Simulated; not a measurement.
**Symmetry broken, then relaxed in ZnSe**

All numbers below come from DFT PBEsol, scalar-relativistic, plane waves, PAW. The runs took a 420 eV cutoff, a Γ-centred 6×6×6 mesh and Gaussian smearing (0.05 eV). No spin polarisation. Energies are free energies at this smearing, counted from the undisturbed cell; pressure is positive in compression.

Reference structure (relaxed at this level):

```
Zn Se
1.0
     5.63320    0.00000    0.00000
     0.00000   -5.63320    0.00000
     0.00000    0.00000   -5.63320
Zn Se
4 4
Direct
  0.00000 0.00000 0.00000
  0.50000 0.50000 0.00000
  0.50000 0.00000 0.50000
  0.00000 0.50000 0.50000
  0.75000 0.75000 0.75000
  0.25000 0.25000 0.75000
  0.25000 0.75000 0.25000
  0.75000 0.25000 0.25000
```

The atoms are displaced (Å, in the unstrained cell):

```
atom ux uy uz
 Zn1  -0.018  -0.071  -0.372
 Zn2  -0.010   0.127   0.089
 Zn3  -0.039   0.295   0.167
 Zn4  -0.192  -0.179   0.163
 Se5   0.065  -0.213  -0.106
 Se6   0.160   0.110  -0.106
 Se7   0.123  -0.177  -0.026
 Se8  -0.088   0.109   0.191
```

Cell and atoms are then relaxed.

Question: Does the relaxation return to the undisturbed structure?

Answer: Yes (up to a choice of domain or origin): same space group and volume, and an energy 0.0 meV/atom from it. The disturbance itself cost 360.3 meV/atom. The final space group reads F-43m (tolerance 0.05 Å) and the volume changes by 0.02 %.

Final structure:

```yaml
crystal:
  lattice:
    - [5.63232, -0.00103, 0.00082]
    - [0.00103, -5.63397, -0.00008]
    - [-0.00082, -0.00008, -5.63428]
  atoms:
    - { symbol: Zn, position: [0.00022, 0.00051, 0.00068] }
    - { symbol: Zn, position: [0.50015, 0.49973, 0.99931] }
    - { symbol: Zn, position: [0.49987, 0.99950, 0.49982] }
    - { symbol: Zn, position: [0.99977, 0.50032, 0.50007] }
    - { symbol: Se, position: [0.75027, 0.75038, 0.75037] }
    - { symbol: Se, position: [0.24984, 0.24978, 0.74972] }
    - { symbol: Se, position: [0.25016, 0.74961, 0.24982] }
    - { symbol: Se, position: [0.74972, 0.25016, 0.25022] }
```

The relaxation, step by step (energy from the first step; small jumps at an unchanged geometry come where the plane waves are selected anew for the new cell):

| step | ΔE (meV/atom) | largest force component (eV/Å) | pressure (GPa) |
| --- | --- | --- | --- |
| 1 | 0.0 | 4.819 | 5.97 |
| 2 | -301.2 | 1.280 | 0.67 |
| 3 | -356.5 | 0.283 | 0.08 |
| 4 | -360.3 | 0.006 | 0.00 |
| 5 | -360.3 | 0.006 | 0.00 |

Cost: 3 runs of about 7.8 core-minutes in all, on Intel Xeon 6975P-C (Granite Rapids) (shared hosts).